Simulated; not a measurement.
Crystal: Ga2O3.

```
Ga O
1.0
     2.58793    1.46547    4.36517
    -2.35919    1.54186    4.21337
     0.18053   -3.38036    4.40910
Ga O
4 6
Direct
  0.32497 0.37031 0.35198
  0.14725 0.14440 0.13974
  0.64084 0.65814 0.63337
  0.84656 0.85934 0.85638
  0.55723 0.95958 0.24782
  0.24925 0.55421 0.94763
  0.95847 0.24755 0.54997
  0.44957 0.04090 0.75391
  0.74629 0.43623 0.08054
  0.07956 0.72935 0.43867
```

Base run:

```yaml
Program: an electronic-structure code
Functional: LDA
Potentials_or_basis: built-in PAW
Cutoff: "420 eV (not typed: the program's choice for these potentials)"
k_mesh: 7 × 7 × 6
Occupations: fermi-dirac, width 0.05 eV
Spin: no spin polarisation
```

Its results: band gap on the k mesh 1.37 eV, indirect (least direct gap 1.43 eV); pressure -13.5 GPa; largest force 4.528 eV/Å.

Question: The run is repeated on the same cell with these changes: functional from LDA to PBE; k mesh from 7 × 7 × 6 to 3 × 3 × 3. What comes out?

Answer: Band gap on the k mesh 1.49 eV, direct; pressure -0.7 GPa; largest force 4.968 eV/Å.

Several settings changed at once, so the effect can't be laid on one alone.

Caveats: some runs use coarse meshes; forces of over 1 eV/Å show positions far from the minimum, so gaps and moduli don't describe the material at rest; the PAW data sets come from PBE, with cores solved anew for the run's functional, which leaves a small shift of forces and pressure (some runs); odd divisions of the mesh miss points on the zone boundary, where band edges often lie, so the gap on the mesh can be too wide (some runs).

Wall times with 10 atoms in the input: PBE single point, 2.4 s; LDA band structure, 56 s. They ran on 4 threads of Arm Neoverse V1. Launch command: `dft run input.yaml --threads 4 --pin off --max-ram 11264MiB --backend cpu --events-out ev --progress --plain --runs-dir out`. This isn't a like-for-like benchmark. The hosts were shared with other jobs. The program was a development build.
